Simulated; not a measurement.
**Pb: the effect of functional**

Crystal: Pb.

```
CELL_PARAMETERS angstrom
0.00000 3.39252 3.39252
3.39252 0.00000 3.39252
3.39252 3.39252 0.00000
ATOMIC_POSITIONS crystal
Pb 0.25000 0.25000 0.25000
Pb 0.00000 0.00000 0.00000
```

This isn't the form of Pb at room conditions, which is fcc.

The cell isn't the ideal one: volume scaled by 0.96.

Alike in all runs:

| Item | Value |
| --- | --- |
| Program | unnamed code |
| Task | single point |
| Potentials or basis | all-electron LAPW, scalar-relativistic |
| Cutoff | 239 eV (chosen from the basis error) |
| Basis error allowed | 0.001 eV/atom |
| k mesh | 7 × 7 × 7 |
| Occupations | fermi-dirac, width 0.05 eV |
| Spin | no spin polarisation |

```tsv
functional	pressure (GPa)
LDA	0.7
PBEsol	1.9
r2SCAN	?
```

What does the run with functional r2SCAN give?

Pressure 2.7 GPa.

Timing: 3 timed runs behind this (inputs of 2 atoms) took 29 to 63 s of wall time each, on one thread of Intel Xeon at 2.5 GHz (Skylake/Cascade Lake). The hosts were shared, and the program was a development build.
